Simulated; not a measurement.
# GaN: the effect of functional

GaN:

```
Ga N
1.0
     3.24237    0.00000    0.00000
    -1.62118    2.80797    0.00000
     0.00000    0.00000    5.26732
Ga N
2 2
Direct
  0.66667 0.33333 0.50000
  0.33333 0.66667 0.00000
  0.66667 0.33333 0.87500
  0.33333 0.66667 0.37500
```

The cell isn't the ideal one: volume scaled by 1.06.

Alike in all runs:

- Program: an electronic-structure code
- Task: single point
- Potentials or basis: all-electron LAPW, scalar-relativistic
- Cutoff: 379 eV (chosen from the basis error)
- Basis error allowed: 0.002 eV/atom
- k mesh: 10 × 10 × 5
- Occupations: fermi-dirac, width 0.05 eV
- Spin: no spin polarisation

| functional | gap on the mesh (eV) | pressure (GPa) | largest force (eV/Å) |
| --- | --- | --- | --- |
| LDA | ? | ? | ? |
| PBEsol | 1.54 | -8.9 | 0.12 |
| r2SCAN | 1.99 | -9.2 | 0.12 |

Problem. What does the run with functional LDA give?

Solution. gap on the mesh 1.58 eV; pressure -13.6 GPa; largest force 0.11 eV/Å.

Runs at the PBE level aren't shown here.

Wall times with 4 atoms in the input: LDA single point, 22 s; PBEsol single point, 24 s; r2SCAN single point, 25 s. They ran on 2 threads of Arm Neoverse V2. The times give a sense of scale, and aren't a controlled comparison. The hosts were shared, and the program was a development build.
